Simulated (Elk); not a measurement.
## A series in volume per atom on MgSe

Results calculated with Elk 11.2.3 patched, not measured. All-electron APW+lo DFT of a crystal at fixed atoms; Kohn-Sham levels at symmetry points; band -1 is the highest filled and +1 the lowest empty one at that point, spin up along a +z start moment, with the sphere and l that carry most of the state.

Cell of the first row (space group Fm-3m, No. 225):
```
cell vectors (Å)
   0.0000     2.6779     2.6779
   2.6779     0.0000     2.6779
   2.6779     2.6779     0.0000
atoms (fractions of the cell vectors)
Mg  0.00000  0.00000  0.00000
Se  0.50000  0.50000  0.50000
```

Settings of every row: method all-electron APW+lo; functional PBE; relativity scalar; k mesh 8x8x8; filling fermi-dirac; smearing width 0.0136 eV; radius times cutoff 8; density cutoff 16 1/bohr; wave l max 10; potential l max 7; inner l max 3; radial mesh scale 2; empty states per atom 8; radial step 4; loop limit 120; point nuclei yes; added local orbitals Mg d.

Atom:
```
element  start moment (sign of the seed field)  sphere radius (Å)
     Mg                                      0             1.1642
     Se                                      0               1.27
```

Limits: semilocal functionals tend to give too small a gap; no spin-orbit coupling, which shifts gaps with heavier elements (MgSe); the cell comes from a prototype or a list of computed structures and needn't be the stable phase.

```
row  volume per atom (Å³)  band gap (eV)  smallest direct gap on path (eV)
  1                19.204          1.908                             2.977
  2                19.613          1.873                             2.827
  3                20.021          1.839                             2.684
  4                20.225          1.822                             2.615
  5                 20.43          1.805                             2.548
  6                20.634          1.788                             2.482
  7                20.838              ?                                 ?
  8                21.247          1.739                             2.295
  9                21.656          1.706                             2.177
```

Question: what band gap and smallest direct gap on path should row 7 give?

Worked fit of band gap. Take t = volume per atom − 20, in Å³. The shown rows have t = -0.796, -0.387, 0.021, 0.225, 0.43, 0.634, 1.247, 1.656. Least squares give band gap = 1.8406 − 0.08346 × t + 0.00136 × t² eV; a straight line predicts inner rows, each left out in turn, worse (root mean square 0.00074 against 0.00026 eV). All shown rows lie on it to the printed digit. The withheld row has t = 0.838, so the fit gives 1.8406 − 0.08346 × (0.838) + 0.00136 × (0.838)² = 1.772 eV.

The calculation gave 1.772 eV. The fit meets it to the printed digit.

Worked fit of smallest direct gap on path. Take t = volume per atom − 20, in Å³. The shown rows have t = -0.796, -0.387, 0.021, 0.225, 0.43, 0.634, 1.247, 1.656. Least squares give smallest direct gap on path = 2.6915 − 0.34283 × t + 0.01956 × t² eV; a straight line predicts inner rows, each left out in turn, worse (root mean square 0.0097 against 0.00046 eV). The rows lie off it by 0.000, 0.000, 0.000, 0.000, 0.000, 0.000, 0.001, 0.000. The withheld row has t = 0.838, so the fit gives 2.6915 − 0.34283 × (0.838) + 0.01956 × (0.838)² = 2.418 eV.

The calculation gave 2.418 eV. The fit meets it to the printed digit.

Cost: 9 timed runs behind this (inputs of 2 atoms) needed 29 to 63 s of wall time each (median 31 s), on one thread of Arm Neoverse N1. Launch command: `OMP_NUM_THREADS=1 elk`. The hosts were shared with other jobs.
